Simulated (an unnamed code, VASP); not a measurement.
**One calculation of GaP, two programs**

File INCAR:

```
SYSTEM = GaP
  PREC = Accurate
  ENCUT = 550
  EDIFF = 1E-6
  ISMEAR = -1
  SIGMA = 0.05
  LREAL = .False.
  LASPH = .True.
  NELM = 60
  ALGO = Normal
  ISIF = 2
  LWAVE = .False.
  LCHARG = .False.
  GGA = PE
  NBANDS = 26
```

KPOINTS

```
regular mesh
0
Gamma
  8 8 4
  0 0 0
```

Contents of POSCAR:

```
GaP
1.0
    3.8417188846      0.0000000000      0.0000000000
   -1.9208594423      3.3270261483      0.0000000000
    0.0000000000      0.0000000000      6.3329327300
Ga P
2 2
Direct
    0.3333333333      0.6666666667      0.0000544900
    0.6666666667      0.3333333333      0.5000544900
    0.3333333333      0.6666666667      0.3739455100
    0.6666666667      0.3333333333      0.8739455100
```

Contents of KPOINTS_OPT:

```
path GMKGALHA,LM,KH
10
line-mode
reciprocal
 0.0000000000  0.0000000000  0.0000000000  G
 0.5000000000  0.0000000000  0.0000000000  M

 0.5000000000  0.0000000000  0.0000000000  M
 0.3333333333  0.3333333333  0.0000000000  K

 0.3333333333  0.3333333333  0.0000000000  K
 0.0000000000  0.0000000000  0.0000000000  G

 0.0000000000  0.0000000000  0.0000000000  G
 0.0000000000  0.0000000000  0.5000000000  A

 0.0000000000  0.0000000000  0.5000000000  A
 0.5000000000  0.0000000000  0.5000000000  L

 0.5000000000  0.0000000000  0.5000000000  L
 0.3333333333  0.3333333333  0.5000000000  H

 0.3333333333  0.3333333333  0.5000000000  H
 0.0000000000  0.0000000000  0.5000000000  A

 0.5000000000  0.0000000000  0.5000000000  L
 0.5000000000  0.0000000000  0.0000000000  M

 0.3333333333  0.3333333333  0.0000000000  K
 0.3333333333  0.3333333333  0.5000000000  H
```

The input input.yaml:

```yaml
crystal:
  lattice:
    - [3.8417188846, 0.0, 0.0]
    - [-1.9208594423, 3.3270261483, 0.0]
    - [0.0, 0.0, 6.33293273]
  atoms:
    - { symbol: Ga, position: [0.3333333333, 0.6666666667, 5.449e-05] }
    - { symbol: Ga, position: [0.6666666667, 0.3333333333, 0.50005449] }
    - { symbol: P, position: [0.3333333333, 0.6666666667, 0.37394551] }
    - { symbol: P, position: [0.6666666667, 0.3333333333, 0.87394551] }
hamiltonian:
  xc: pbe
  pseudopotentials: { kind: paw }
kpoints:
  mp_grid: { grid: [8, 8, 4] }
  band_path:
    path:
      - [[0.0, 0.0, 0.0], [0.5, 0.0, 0.0], [0.3333333333, 0.3333333333, 0.0], [0.0, 0.0, 0.0], [0.0, 0.0, 0.5], [0.5, 0.0, 0.5], [0.3333333333, 0.3333333333, 0.5], [0.0, 0.0, 0.5]]
      - [[0.5, 0.0, 0.5], [0.5, 0.0, 0.0]]
      - [[0.3333333333, 0.3333333333, 0.0], [0.3333333333, 0.3333333333, 0.5]]
    npoints: 14
scf:
  occupations: { method: fermi_dirac, width: 0.05 }
  n_extra_bands: 10
output:
  forces: true
  stress: true
  eigenvalues: true
  fatbands: false
```

Measurements of this composition are mostly on another form, of space group No. 216.

Alike in both runs: task band structure; functional PBE; k mesh 8 × 8 × 4; occupations fermi-dirac, width 0.05 eV; no spin polarisation.

|  | VASP | unnamed code |
| --- | --- | --- |
| version | VASP 6.6.1 | unnamed code |
| potentials or method | VASP PAW PBE potentials, release 64 (Ga_d_GW, P_GW) | unnamed-code PAW |
| plane-wave cutoff (eV) | 550 | 420 |
| valence electrons in the cell | 36 | 36 |

VASP gave:

* gap on the k mesh at the Fermi level (eV): 1.37
* least direct gap on the mesh (eV): 1.37
* gap along the band path (eV): 1.37
* pressure (GPa): 2.1

**Question.** Which values does the unnamed code return?

**Answer.** gap on the k mesh at the Fermi level (eV): 1.37; least direct gap on the mesh (eV): 1.37; gap along the band path (eV): 1.37; pressure (GPa): 2.5.

As with any semilocal functional, this PBE gap is likely too small.

How long it took:

- unnamed code: 24 s of wall time on 2 threads of an AMD EPYC (Zen 3), started by `dft run input.yaml --threads 2 --pin off --max-ram 5632MiB --backend cpu --events-out ev --progress --plain --runs-dir out`.

Each run was timed once on a shared host, so it is rough. A time includes anything else that the run computed. The unnamed code was a development build.
